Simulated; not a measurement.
Crystal: TlS.

```xyz
2
Lattice="3.5956 0.0000 0.0000 0.0000 3.5956 0.0000 0.0000 0.0000 3.5956" Properties=species:S:1:pos:R:3 pbc="T T T"
Tl    1.7978    1.7978    1.7978
S     0.0000    0.0000    0.0000
```

The cell comes from a database or a generator and needn't be the stable form of this composition.

- Program: an electronic-structure code
- Task: relaxation of cell and atoms
- Functional: PBEsol
- Potentials or basis: built-in PAW
- Cutoff: 420 eV (not typed: the program's choice for these potentials)
- k mesh: 7 × 7 × 7
- Occupations: fermi-dirac, width 0.05 eV
- Spin: no spin polarisation

At the start: volume 23.24 Å³/atom.

Problem. Where does the relaxation end?

Solution. It ends after 5 steps and the volume is 21.64 Å³/atom (-6.9 %); space group Pm-3m (No. 221, to 0.05 Å).

The path:
```csv
step,energy change (eV),largest force (eV/Å),volume (Å³)
1,0.0000,0.0000,46.49
2,-0.0374,0.0000,42.96
3,-0.0378,0.0000,43.33
4,-0.0378,0.0000,43.29
5,-0.0372,0.0000,43.29
```

Final structure:
```xyz
2
Lattice="3.5111 0.0000 0.0000 0.0000 3.5111 0.0000 0.0000 0.0000 3.5111" Properties=species:S:1:pos:R:3 pbc="T T T"
Tl    1.7556    1.7556    1.7556
S     0.0000    0.0000    0.0000
```

Caveat: the plane-wave basis is chosen anew once the cell has moved, so the energies of steps on either side of that aren't comparable; the PAW data sets come from PBE, with cores solved anew for the run's functional, which leaves a small shift of forces and pressure.

Time and hardware: the PBEsol cell relaxation behind this (2 atoms in its input) took 2.3 s on 2 threads of Intel Xeon 6975P-C (Granite Rapids), with a peak memory of 0.35 GiB. The command was `dft run input.yaml --threads 2 --pin off --max-ram 5632MiB --backend cpu --events-out ev --progress --plain --runs-dir out`. The host was shared with other jobs. The program was a development build.
